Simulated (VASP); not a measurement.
# TiS (P-6m2) in VASP: further runs, part 2 of 2

VASP 6.6.1.

### 3 Single point, PBE

Contents of INCAR:

```
PREC = Accurate ; ENCUT = 520
EDIFF = 1E-6 ; ISMEAR = 0
SIGMA = 0.1 ; LREAL = F
LASPH = T ; NELM = 80
ALGO = Normal ; ISIF = 2
LWAVE = F ; LCHARG = F
GGA = PE ; NBANDS = 16
```

Contents of KPOINTS:

```
regular mesh
0
Gamma
  15 15 14
```

Contents of POSCAR:

```
TiS
1.0
    3.2676892903      0.0000000000      0.0000000000
   -1.6338446452      2.8299019371      0.0000000000
    0.0000000000      0.0000000000      3.2196235268
Ti S
1 1
Direct
    0.6666666667      0.3333333333      0.0000000000
    0.0000000000      0.0000000000      0.5000000000
```

Potentials or basis: VASP PAW PBE potentials, release 64 (Ti_sv, S).

Run with:

```sh
$ cat potpaw_PBE.64/Ti_sv/POTCAR potpaw_PBE.64/S/POTCAR > POTCAR
$ mpirun -np 1 vasp_std > vasp.out
```

OUTCAR:

```text
PREC = Accurate
   ENCUT = 520
   EDIFF = 1E-6
   ISMEAR = 0
   LREAL = F
   LASPH = T
   NELM = 80
   ISIF = 2
   GGA = PE

 ion  position               nearest neighbor table
   1  0.667  0.333  0.000-   2 2.48   2 2.48   2 2.48   2 2.48   2 2.48   2 2.48
   2  0.000  0.000  0.500-   1 2.48   1 2.48   1 2.48   1 2.48   1 2.48   1 2.48

  LATTYP: Found a hexagonal cell.
 ALAT       =     3.2676892903
 C/A-ratio  =     0.9852905955

  Lattice vectors:

 A1 = (   3.2676892903,   0.0000000000,   0.0000000000)
 A2 = (  -1.6338446452,   2.8299019371,   0.0000000000)
 A3 = (   0.0000000000,   0.0000000000,   3.2196235268)

Analysis of symmetry for initial positions (statically):
=====================================================================
 Subroutine PRICEL returns:
 Original cell was already a primitive cell.

 Routine SETGRP: Setting up the symmetry group for a
 hexagonal supercell.

 Subroutine GETGRP returns: Found 12 space group operations
 (whereof 12 operations were pure point group operations)
 out of a pool of 24 trial point group operations.

[... 162 lines left out ...]

 E-fermi :   9.8293     XC(G=0): -11.7254

 val. band max:        9.8270794005   @ k =   0.0667  -0.0000   0.3571
 cond. band min:       9.8454980640   @ k =   0.0667  -0.0000   0.5000
 fundamental gap:      0.0184186635
 Fermi energy:         9.8293480665

 k-point     1 :       0.0000    0.0000    0.0000
  band No.  band energies     occupation
      1     -47.4262      2.00000
      2     -23.7455      2.00000
      3     -23.5709      2.00000
      4     -23.5709      2.00000
      5      -5.9177      2.00000
      6       6.6795      2.00000
[... 433 lines left out ...]
      3     -23.7151      2.00000
      4     -23.6600      2.00000
      5      -4.0756      2.00000
      6       2.8026      2.00000
[... 8 lines left out ...]
     15      18.8296      0.00000
     16      19.9492      0.00000

 [... further k-points ...]

------------------------ aborting loop because EDIFF is reached ----------------------------------------

  FORCE on cell =-STRESS in cart. coord.  units (eV):
  Direction    XX          YY          ZZ          XY          YZ          ZX
  --------------------------------------------------------------------------------------
  -------------------------------------------------------------------------------------
  Total        0.0046874      0.0046874      0.0195133     -0.0000000      0.0000000     -0.0000000
  in kB        0.2522469      0.2522469      1.0500835     -0.0000000      0.0000000     -0.0000000
  external PRESSURE =       0.5181924 kB  Pullay stress =       0.0000000 kB

 VOLUME and BASIS-vectors are now :
 -----------------------------------------------------------------------------
  energy-cutoff  :      520.00
  volume of cell :       29.77
      direct lattice vectors                 reciprocal lattice vectors
     3.267689290  0.000000000  0.000000000     0.306026648  0.176684568  0.000000000
    -1.633844645  2.829901937  0.000000000     0.000000000  0.353369135  0.000000000
     0.000000000  0.000000000  3.219623527     0.000000000  0.000000000  0.310595320

 POSITION                                       TOTAL-FORCE (eV/Angst)
 -----------------------------------------------------------------------------------
      1.63384      0.94330      0.00000        -0.000000      0.000000      0.000000
      0.00000      0.00000      1.60981         0.000000      0.000000      0.000000
 -----------------------------------------------------------------------------------
    total drift:                               -0.000000      0.000000      0.000000

  FREE ENERGIE OF THE ION-ELECTRON SYSTEM (eV)
  ---------------------------------------------------
  free  energy   TOTEN  =       -14.9178189290 eV

  energy  without entropy=      -14.9163048909  energy(sigma->0) =      -14.91706191
```

Wall time 32 s (1 thread of Intel Xeon Platinum 8559C (Emerald Rapids), shared host); peak memory 0.21 GiB.

Results:

* Free energy: -14.9178 eV
* Pressure: 0.1 GPa
* Band gap on the k mesh: none (metal or under the smearing width)

Levels at points of the mesh, in eV from the Fermi level:
```
           k point  band 6  band 7  band 8  band 9  band 10  band 11  band 12  band 13
(0.00, 0.00, 0.00)   -3.15   -3.15   -2.75   -2.12     1.30     1.30     2.60     2.60
(0.00, 0.00, 0.50)   -7.89   -2.61   -2.61   -0.05    -0.05     1.68     1.85     1.85
```

### 4 Relaxation of cell and atoms, PBE

Contents of INCAR:

```
SYSTEM = TiS
  ALGO = Normal
  EDIFF = 1E-6
  EDIFFG = -0.005
  ENCUT = 600
  GGA = PE
  IBRION = 2
  ISIF = 3
  ISMEAR = 0
  LASPH = .TRUE.
  LCHARG = .FALSE.
  LREAL = .FALSE.
  LWAVE = .FALSE.
  NELM = 80
  NSW = 100
  PREC = Accurate
  SIGMA = 0.1
```

Contents of KPOINTS:

```
k-points
0
G
  15 15 14
  0 0 0
```

Contents of POSCAR:

```
TiS
1.0
    3.2671707815      0.0000000000      0.0000000000
   -1.6335853908      2.8294528953      0.0000000000
    0.0000000000      0.0000000000      3.2170621100
Ti S
1 1
Direct
    0.6666666700      0.3333333300      0.0000000000
    0.0000000000      0.0000000000      0.5000000000
```

Run with:

```sh
$ cat potpaw_PBE.64/Ti_sv/POTCAR potpaw_PBE.64/S/POTCAR > POTCAR
$ mpirun -np 1 vasp_std > vasp.out
```

Run time: 1.8 min. Hardware: 1 thread of Intel Xeon Platinum 8559C (Emerald Rapids), shared host; peak memory 0.25 GiB.

It converged, with:

```
Free energy                            : -14.9182 eV
Relaxed volume                         : 14.89 Å³/atom
Relaxed cell                           : a = 3.268 Å, b = 3.268 Å, c = 3.220 Å, α = 90.00°, β = 90.00°, γ = 120.00°
Space group after relaxing (to 0.05 Å) : P-6m2 (No. 187)
Energy gained by relaxing              : 0.0 meV/atom
Ionic steps                            : 3
Pressure after relaxing                : 0.0 GPa
Band gap on the k mesh                 : none (metal or under the smearing width)
```

Stress tensor (GPa, compression positive):
```
-0.05  0.00  0.00
 0.00 -0.05  0.00
 0.00  0.00  0.03
```

Final structure:
```yaml
crystal:
  lattice:
    - [3.26832, 0.00000, 0.00000]
    - [-1.63416, 2.83045, 0.00000]
    - [0.00000, 0.00000, 3.22008]
  atoms:
    - { symbol: Ti, position: [0.66667, 0.33333, 0.00000] }
    - { symbol: S, position: [0.00000, 0.00000, 0.50000] }
```

Levels at points of the mesh, in eV from the Fermi level:
```tsv
k point	band 7	band 8	band 9	band 10	band 11	band 12
(0.00, 0.00, 0.00)	-3.15	-2.75	-2.12	1.30	1.30	2.60
(0.00, 0.00, 0.50)	-2.61	-2.61	-0.05	-0.05	1.68	1.85
```

### 5 Single point, PBE, collinear spin, typed start

Contents of INCAR:

```
SYSTEM = TiS
PREC = Accurate ; ENCUT = 520
EDIFF = 1E-7 ; ISMEAR = 0
SIGMA = 0.1 ; LREAL = .FALSE.
LASPH = .TRUE. ; NELM = 150
ALGO = Normal ; ISIF = 2
LWAVE = .FALSE. ; LCHARG = .FALSE.
ISPIN = 2 ; MAGMOM = 1 0
LORBIT = 11 ; LMAXMIX = 4
GGA = PE ; NBANDS = 20
```

Contents of KPOINTS:

```
regular mesh
0
G
  6 6 6
  0 0 0
```

POSCAR is that of step 4.

Run with:

```sh
$ cat potpaw_PBE.64/Ti_sv/POTCAR potpaw_PBE.64/S/POTCAR > POTCAR
$ mpirun -np 1 vasp_std > vasp.out
```

It took 16 s on 1 thread of Intel Xeon Platinum 8559C (Emerald Rapids), shared host; peak memory 0.15 GiB.

It converged, with:

```yaml
Free_energy: -14.9241 eV
Pressure: 0.2 GPa
Band_gap_on_the_k_mesh: none (metal or under the smearing width)
Net_moment: 0.00 μB per cell
Valence_electrons_inside_the_program's_atomic_spheres: Ti 10.28; S 3.77
```

Levels at points of the mesh, in eV from the Fermi level:
Spin up:
| k point | band 6 | band 7 | band 8 | band 9 | band 10 | band 11 | band 12 | band 13 |
| --- | --- | --- | --- | --- | --- | --- | --- | --- |
| (0.00, 0.00, 0.00) | -3.17 | -3.17 | -2.75 | -2.14 | 1.29 | 1.29 | 2.60 | 2.60 |
| (0.50, 0.00, 0.00) | -7.48 | -3.74 | -3.04 | -1.83 | 0.82 | 2.11 | 2.20 | 3.20 |
| (0.00, 0.00, 0.50) | -7.91 | -2.63 | -2.63 | -0.06 | -0.06 | 1.68 | 1.85 | 1.85 |
| (0.50, 0.00, 0.50) | -6.34 | -6.21 | -4.23 | -0.63 | 1.99 | 2.22 | 2.40 | 4.17 |
Spin down:
| k point | band 7 | band 8 | band 9 | band 10 | band 11 | band 12 |
| --- | --- | --- | --- | --- | --- | --- |
| (0.00, 0.00, 0.00) | -3.17 | -2.75 | -2.14 | 1.29 | 1.29 | 2.60 |
| (0.50, 0.00, 0.00) | -3.74 | -3.04 | -1.83 | 0.82 | 2.11 | 2.20 |
| (0.00, 0.00, 0.50) | -2.63 | -2.63 | -0.06 | -0.06 | 1.68 | 1.85 |
| (0.50, 0.00, 0.50) | -6.21 | -4.23 | -0.63 | 1.99 | 2.22 | 2.40 |

Caveat: the k mesh is coarse (spacing up to 0.37 Å⁻¹), so the values aren't converged.

### 6 Single point, PBE

This run uses another cell than the first one, of 16.37 Å³/atom, 1.100 times its volume.

Contents of INCAR:

```
SYSTEM = TiS
  ALGO = Fast
  EDIFF = 1E-6
  ENCUT = 520
  GGA = PE
  ISIF = 2
  ISMEAR = 0
  LASPH = .TRUE.
  LCHARG = .FALSE.
  LREAL = .FALSE.
  LWAVE = .FALSE.
  NBANDS = 16
  NELM = 100
  PREC = Accurate
  SIGMA = 0.1
```

Contents of KPOINTS:

```
k-points
0
G
  15 15 14
  0 0 0
```

Contents of POSCAR:

```
TiS
1.0
    3.3906213531      0.0000000000      0.0000000000
   -1.6953106766      2.9363642264      0.0000000000
    0.0000000000      0.0000000000      3.2894303975
Ti S
1 1
Direct
    0.6666666667      0.3333333333      0.0000000000
    0.0000000000      0.0000000000      0.5000000000
```

Potentials or basis: VASP PAW PBE potentials, release 64 (Ti_sv, S).

Run with:

```sh
$ cat potpaw_PBE.64/Ti_sv/POTCAR potpaw_PBE.64/S/POTCAR > POTCAR
$ mpirun -np 1 vasp_std > vasp.out
```

It took 72 s on 1 thread of Intel Xeon 6975P-C (Granite Rapids), shared host; peak memory 0.23 GiB.

It converged, with:

```
Free energy            : -14.8113 eV
Pressure               : -10.7 GPa
Band gap on the k mesh : none (metal or under the smearing width)
```

Levels at points of the mesh, in eV from the Fermi level:
```csv
k point,band 7,band 8,band 9,band 10,band 11,band 12
"(0.00, 0.00, 0.00)",-3.12,-2.65,-1.83,1.13,1.13,2.23
"(0.00, 0.00, 0.50)",-2.62,-2.62,-0.05,-0.05,1.50,1.60
```

### 7 The runs side by side

```tsv
task	spin	cell	k mesh	cutoff (eV)	mesh quality	gap on the mesh (eV)	pressure (GPa)
single point	off	P-6m2, 14.89 Å³/atom	15 × 15 × 14	520	not flagged	none	0.1
relaxation of cell and atoms	off	relaxed	15 × 15 × 14	600	not flagged	none	0.0
single point	collinear, typed start	P-6m2, 14.87 Å³/atom	6 × 6 × 6	520	coarse	none	0.2
single point	off	P-6m2, 16.37 Å³/atom	15 × 15 × 14	520	not flagged	none	-10.7
```

Alike in all rows: level PBE; potentials or basis VASP PAW PBE potentials, release 64 (Ti_sv, S); smearing gaussian 0.1 eV.

Caveats: some runs use coarse meshes.

Total energies depend on the potentials used, so only differences within one code and one set of settings carry meaning.
